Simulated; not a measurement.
## Mn3Si: do energies and stresses tell the same story?

These are results of DFT PBEsol, scalar-relativistic, plane waves, PAW, not measurements.

Settings: cutoff 420 eV, Γ-centred mesh 14×14×14 on the computed 4-atom cell, Gaussian smearing of 0.10 eV; collinear spin from starting moments 2.36 -0.63 -0.63 0 μB.

Relaxed cell: Fm-3m, a = 5.565 Å, b = 5.565 Å, c = 5.565 Å, α = 90.00°, β = 90.00°, γ = 90.00°, 4 atoms in the primitive cell. Whether it is the stable form of this composition wasn't checked.

Energies at zero smearing and pressures from the stress tensor, at volumes with shape and atoms relaxed:
| V (Å³/atom) | E − E(first) (meV/atom) | P (GPa) |
| --- | --- | --- |
| 9.476 | 0.00 | 39.49 |
| 9.799 | -66.08 | 26.58 |
| 10.123 | -108.77 | 16.02 |
| 10.446 | -132.37 | 7.32 |
| 10.769 | -139.75 | -0.05 |
| 11.092 | -133.52 | -6.27 |
| 11.415 | -115.70 | -11.61 |
| 11.846 | -76.43 | -17.65 |

**Question.** Check P = −dE/dV between neighbouring volumes, and get the bulk modulus from the pressures alone.

**Answer.** With 1 eV/Å³ = 160.2 GPa:
```csv
middle V (Å³/atom),−ΔE/ΔV (GPa),mean P (GPa)
9.638,32.772,33.035
9.961,21.170,21.302
10.284,11.703,11.670
10.607,3.664,3.635
10.930,-3.092,-3.159
11.253,-8.836,-8.938
11.630,-14.608,-14.630
```

The two differ by 0.26 GPa at most. The mean of two end pressures misses the average over a step by about ΔV² P″/12, up to 0.22 GPa here; with that taken off 0.18 GPa remains. The stress is the derivative of the free energy, not of the energy at zero smearing, and with free energies 0.03 GPa remains. The largest site moment goes from 1.38 to 2.61 μB along the series, which bends P(V). Around V = 10.769 Å³/atom, the two neighbours give B = −V ΔP/ΔV = 10.769 × 13.59 / 0.646 = 226.5 GPa, against B0 = 226.4 GPa from the Birch–Murnaghan fit of the energies.

Only this magnetic start was tried.

Cost: 6 of the runs behind this (inputs of 4 atoms) took 16 to 67 s of wall time each (median 17 s), on one thread of Arm Neoverse V2 or Intel Xeon 6975P-C (Granite Rapids). Among them: PBEsol single point (4 runs), 16 to 17 s each; PBEsol cell relaxation, 67 s. Launch command: `dft run input.yaml --threads 1 --pin off --max-ram 2560MiB --backend cpu --events-out ev --progress --plain --runs-dir out`. This isn't a like-for-like benchmark. The hosts were shared with other jobs. The program was a development build.
